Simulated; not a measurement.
# Two runs on NbPd$_{3}$

The cell comes from COD entry 1522416, which wasn't checked; take it as a given geometry.

First run: DFT, PBE, all-electron PAW with datasets made for the crystal, scalar-relativistic.

Command: `dft run input.yaml --threads 1 --pin off --max-ram 3072MiB --backend cpu --events-out ev --progress --plain --runs-dir out` The run took about 120 s on 1 thread of a shared machine.

```yaml
crystal:
  lattice:
    - [-1.935, 1.935, 3.98]
    - [1.935, -1.935, 3.98]
    - [1.935, 1.935, -3.98]
  atoms:
    - { symbol: Nb, position: [0.0, 0.0, 0.0] }
    - { symbol: Pd, position: [0.75, 0.25, 0.5] }
    - { symbol: Pd, position: [0.25, 0.75, 0.5] }
    - { symbol: Pd, position: [0.5, 0.5, 0.0] }
kpoints:
  mp_grid: { grid: [15, 15, 15] }
  band_path:
    path:
      - [0.0, 0.0, 0.0]
      - [0.0, 0.0, 0.5]
      - [0.25, 0.25, 0.25]
      - [0.0, 0.5, 0.0]
      - [0.0, 0.0, 0.0]
      - [0.5, 0.5, -0.5]
      - [0.309092968, 0.690907032, -0.309092968]
      - [-0.309092968, 0.309092968, 0.309092968]
      - [0.0, 0.0, 0.0]
    npoints: 8
scf:
  occupations: { method: fermi_dirac, width: 0.03 }
hamiltonian:
  xc: pbe
  pseudopotentials: { kind: all_electron, datasets: crystal }
output:
  forces: true
  stress: true
  eigenvalues: true
  efg: { contact_densities: true }
```

Result: converged; pressure 10.18 GPa; 12 SCF iterations.

Spin polarisation is left out, and whether a magnetic state lies lower isn't shown here.

The input is then changed:

```diff
@@ -28,4 +28,5 @@
   xc: pbe
   pseudopotentials: { kind: all_electron, datasets: crystal }
+  hubbard: { sites: [{ species: Pd, l: d, u_eff: 3.0 }], double_counting: fll }
 output:
   forces: true
```

Question: What does the second run give?

Answer: It was refused before any iteration. The program says:
```
Error: 2 input errors — fix all and re-run
  2. hamiltonian.pseudopotentials.datasets: crystal with hamiltonian.hubbard without hamiltonian.hubbard.projectors: augmentation-sphere — beside datasets made for the crystal a Hubbard term projects on shells inside the augmentation spheres: set hamiltonian.hubbard.projectors: augmentation-sphere, with a U that was fitted under it, at the same cutoff radius
```
